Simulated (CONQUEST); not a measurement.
The system is BP.

```
P B
1.0
     3.20885    0.00000    0.00000
     0.00000    3.20885    0.00000
     0.00000    0.00000    4.53800
P B
2 2
Direct
  0.00000 0.50000 0.25000
  0.50000 0.00000 0.75000
  0.00000 0.00000 0.00000
  0.50000 0.50000 0.50000
```

Base run:

* Program: CONQUEST 1.3
* Functional: PBE
* Potentials or basis: PseudoDojo NC PBE, DZ, grid cutoff 120 Ha
* k mesh: 8 × 8 × 6
* Occupations: fermi-dirac, width 0.05 eV
* Spin: no spin polarisation

Its results: band gap on the k mesh 1.98 eV; pressure 12.6 GPa.

Q: After a change of settings the same cell gave: band gap on the k mesh 1.23 eV; pressure 3.6 GPa. Which change was it?
A. potentials or basis from PseudoDojo NC PBE, DZ, grid cutoff 120 Ha to PseudoDojo NC PBE, DZP, grid cutoff 120 Ha
B. potentials or basis from PseudoDojo NC PBE, DZ, grid cutoff 120 Ha to PseudoDojo NC PBE, SZP, grid cutoff 120 Ha; k mesh from 8 × 8 × 6 to 5 × 5 × 4
C. potentials or basis from PseudoDojo NC PBE, DZ, grid cutoff 120 Ha to PseudoDojo NC PBE, SZP, grid cutoff 120 Ha
D. potentials or basis from PseudoDojo NC PBE, DZ, grid cutoff 120 Ha to PseudoDojo NC PBE, SZP, grid cutoff 120 Ha; k mesh from 8 × 8 × 6 to 7 × 7 × 5

A: A.

Caveats: the basis of atomic orbitals isn't converged, which shifts pressures, moduli and gaps; the atomic basis is small (some runs); the box holds several primitive cells, so bands are folded and the points are those of the box's own zone (some runs); the run breaks the cell's symmetry a little (some runs).

Cost: 7 timed runs behind this (PBE single point) took 14 to 81 s of wall time each (median 23 s), on one thread of AMD EPYC 7R13 (Zen 3) or Intel Xeon 6975P-C (Granite Rapids). Launch command: `Conquest`. The hosts were shared with other jobs, which can slow a run.
